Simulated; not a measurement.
Crystal: MnRh.

```
Rh Mn
1.0
     3.04400    0.00000    0.00000
     0.00000    3.04400    0.00000
     0.00000    0.00000    3.04400
Rh Mn
1 1
Direct
  0.50000 0.50000 0.50000
  0.00000 0.00000 0.00000
```

| Quantity | Value |
| --- | --- |
| Program | unnamed code |
| Task | relaxation of cell and atoms |
| Functional | PBEsol |
| Potentials or basis | built-in PAW |
| Cutoff | 420 eV (not typed: the program's choice for these potentials) |
| k mesh | 9 × 9 × 9 |
| Occupations | fermi-dirac, width 0.05 eV |
| Spin | collinear spin, ferromagnetic start |
| Starting moments | [0.6, 4.0] μB |

At the start: volume 14.10 Å³/atom.

Problem. How do energy, volume and symmetry change on relaxing?

Solution. It ends after 5 steps and the volume is 13.33 Å³/atom (-5.4 %); space group Pm-3m (No. 221, to 0.05 Å); moment 4.03 μB per cell.

The path:
```tsv
step	energy change (eV)	largest force (eV/Å)	volume (Å³)
1	0.0000	0.0000	28.21
2	-0.0453	0.0000	26.13
3	-0.0524	0.0000	26.73
4	-0.0525	0.0000	26.67
5	-0.0518	0.0000	26.67
```

Final structure:
```
Rh Mn
1.0
     2.98767    0.00000    0.00000
     0.00000    2.98767    0.00000
     0.00000    0.00000    2.98767
Rh Mn
1 1
Direct
  0.50000 0.50000 0.50000
  0.00000 0.00000 0.00000
```

Caveat: the plane-wave basis is chosen anew once the cell has moved, so the energies of steps on either side of that aren't comparable; the PAW data sets come from PBE, with cores solved anew for the run's functional, which leaves a small shift of forces and pressure.

Timing: the PBEsol cell relaxation behind this (2 atoms in its input) needed 25 s on 2 threads of Intel Xeon at 2.5 GHz (Skylake/Cascade Lake), with a peak memory of 0.37 GiB. Launch command: `dft run input.yaml --threads 2 --pin off --max-ram 5632MiB --backend cpu --events-out ev --progress --plain --runs-dir out`. The host was shared, and the program was a development build.
